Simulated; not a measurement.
## YSb under changes of volume

One of the cells (29.647 Å³/atom); the others are scaled copies at fixed shape and fractional positions:

```
Sb Y
1.0
     0.00000    3.09500    3.09500
     3.09500    0.00000    3.09500
     3.09500    3.09500    0.00000
Sb Y
1 1
Direct
  0.00000 0.00000 0.00000
  0.50000 0.50000 0.50000
```

```yaml
Program: an electronic-structure code
Functional: PBEsol
Dispersion: D4
Potentials_or_basis: all-electron LAPW, point nuclei
Cutoff: 182 eV (chosen from the basis error)
Basis_error_allowed: 0.001 eV/atom
k_mesh: 8 × 8 × 8
Occupations: fermi-dirac, width 0.05 eV
Spin: no spin polarisation
Hubbard_terms: Y d U = 3 eV
```

| volume (Å³/atom) | energy over the lowest point (meV/atom) | pressure (GPa) |
| --- | --- | --- |
| 27.868 | 31.92 | 5.1 |
| 28.461 | 16.05 | 3.5 |
| 29.054 | ? | ? |
| 29.647 | 0.58 | 0.8 |
| 30.240 | 0.00 | -0.4 |
| 30.833 | 3.60 | -1.5 |
| 31.426 | 10.95 | -2.5 |

What does the run at 29.054 Å³/atom give?

Energy over the lowest point 5.77 meV/atom; pressure 2.1 GPa.

Worked out: A Birch-Murnaghan fit of order 3 (a polynomial in V^(-2/3)) to the other rows has its minimum at 30.02 Å³/atom with B0 = V·E''(V) = 59 GPa and B' = 4.0. It gives 5.77 meV/atom at 29.054 Å³/atom, against the run's 5.77, and -dE/dV = 2.1 GPa, against 2.1.

Energies are extrapolated to zero smearing.

Caveats: U is the effective U less J, on atomic orbitals that reach past the spheres; U without spin polarisation on a metal has little footing; pairwise dispersion overbinds metals, which lowers pressure and volume; the U is typed as a test and isn't derived for this compound.

Timing: 7 timed runs behind this (PBEsol+D4+U single point; inputs of 2 atoms) took 5.5 to 6.3 s of wall time each (median 5.7 s), on one thread of Intel Xeon 6975P-C (Granite Rapids). Launch command: `dft run input.yaml --threads 1 --pin off --max-ram 2560MiB --backend cpu --events-out ev --progress --plain --runs-dir out`. The hosts were shared, and the program was a development build.
